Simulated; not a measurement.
# Electric field gradients in BaZnCO3F2

The cell is a Materials Project structure (computed, not necessarily an observed phase) whose atoms were relaxed with PBE, the cell held.

Space group P6_3/m (No. 176); a = 4.9202, c = 10.1336 Å, γ = 120.00°.

| site | Wyckoff | site symmetry | x | y | z |
| --- | --- | --- | --- | --- | --- |
| Ba | 2b | -3.. | 0.0000 | 0.0000 | 0.0000 |
| Zn | 2c | -6.. | 0.3333 | 0.6667 | 0.2500 |
| C | 2d | -6.. | 0.6667 | 0.3333 | 0.2500 |
| O | 6h | m.. | 0.6198 | 0.7231 | 0.7500 |
| F | 4f | 3.. | 0.6667 | 0.3333 | 0.9517 |

One atom of each set is listed.

The numbers come from a DFT calculation (PBE, plane waves and PAW, scalar-relativistic, 420 eV cutoff, Γ-centred 5×5×3 k-points, Fermi–Dirac smearing 0.02 eV).

V_zz is the principal component of the electric field gradient with the largest magnitude, η = (V_xx − V_yy)/V_zz and C_Q = eQV_zz/h.

¹³⁷Ba: I = 3/2, Q = 236.0 mb; ⁶⁷Zn: I = 5/2, Q = 122.0 mb; 17O: I = 5/2, Q = -25.58 mb. Quadrupole moments are those of Pyykkö's year-2017 table.

```csv
site,atoms,first shell,V_zz (10²¹ V/m²),η,C_Q (MHz)
Ba,2,"6 F at 2.88 Å, 6 O at 3.04 Å",4.65,0.00,26.5
Zn,2,"3 O at 2.04 Å, 2 F at 2.04 Å",-1.94,0.00,-5.72
C,2,3 O at 1.29 Å,2.48,0.00,–
O,6,"1 C at 1.29 Å, 1 Zn at 2.04 Å, angle 115°; also 1 Zn at 2.89 Å, 2 Ba at 3.04 Å",11.48,0.55,-7.10
F,4,"1 Zn at 2.04 Å; also 3 Ba at 2.88 Å, 1 C at 3.02 Å",4.81,0.00,–
```

An axis of threefold or higher order runs through Ba, Zn, C and F, so V_zz lies along it and η is zero. At O V_zz points along the shorter of its two bonds, to C (within 7°).

C, F have no stable isotope with a ground-state quadrupole moment in the table, so no C_Q is given.

Without spin–orbit coupling (the program notes it for Ba) the gradients can shift by some per cent, and by up to a factor of two, as the program warns.

The run behind this (16 atoms in its input) took 31 s (wall time) on one thread of Arm Neoverse V2. Launch command: `dft run input.yaml --threads 1 --pin off --max-ram 2560MiB --backend cpu --events-out ev --progress --plain --runs-dir out`. The host was shared, and the program was a development build.
